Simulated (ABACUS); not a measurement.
SrO: equation of state with LDA

SrO:

```xyz
4
Lattice="3.5533 0.0000 0.0000 -1.7766 3.0772 0.0000 0.0000 0.0000 6.2173" Properties=species:S:1:pos:R:3 pbc="T T T"
Sr    1.7766    1.0257    4.6630
Sr    0.0000    2.0515    1.5543
O     0.0000    0.0000    3.1087
O     0.0000    0.0000    0.0000
```

Measurements of this composition are mostly on another form, of space group No. 225.

- Program: ABACUS 3.10.1
- Task: equation of state
- Functional: LDA
- Potentials or basis: PseudoDojo NC SR 0.4.1 LDA stringent
- Cutoff: 1252 eV
- Density cutoff: 5007 eV
- Basis: plane waves
- k mesh: 7 × 7 × 4
- Occupations: fermi-dirac, width 0.05 eV
- Spin: no spin polarisation
- Radial cutoff of the potentials (pseudo_rcut): 7 bohr
- SCF threshold on the density: 1e-08
- Max SCF steps: 100
- Eigensolver: dav
- Mixing: broyden
- Mixing share: 0.7
- Symmetry key: 1
- Bands: 20

| Property | Result |
| --- | --- |
| Equilibrium volume | 15.92 Å³/atom (rough: see the caveat) |
| Bulk modulus at fixed shape and positions | 101 GPa (rough) |

Energy against volume, from the lowest point:
```
volume (Å³/atom)  energy (meV/atom)
          15.976               0.00
          16.316               2.84
          16.656               9.68
          16.995              20.12
          17.335              33.70
          17.675              50.14
          18.015              69.12
```

All runs of the series together: 110 s on 4 threads of Intel(R) Xeon(R) Platinum 8488C (Sapphire Rapids) (shared host).

Caveat: the minimum lies near or beyond the end of the volumes run; the cell was scaled at fixed shape and fractional positions, which overstates the stiffness of a crystal with free parameters, most of all of layers and chains.
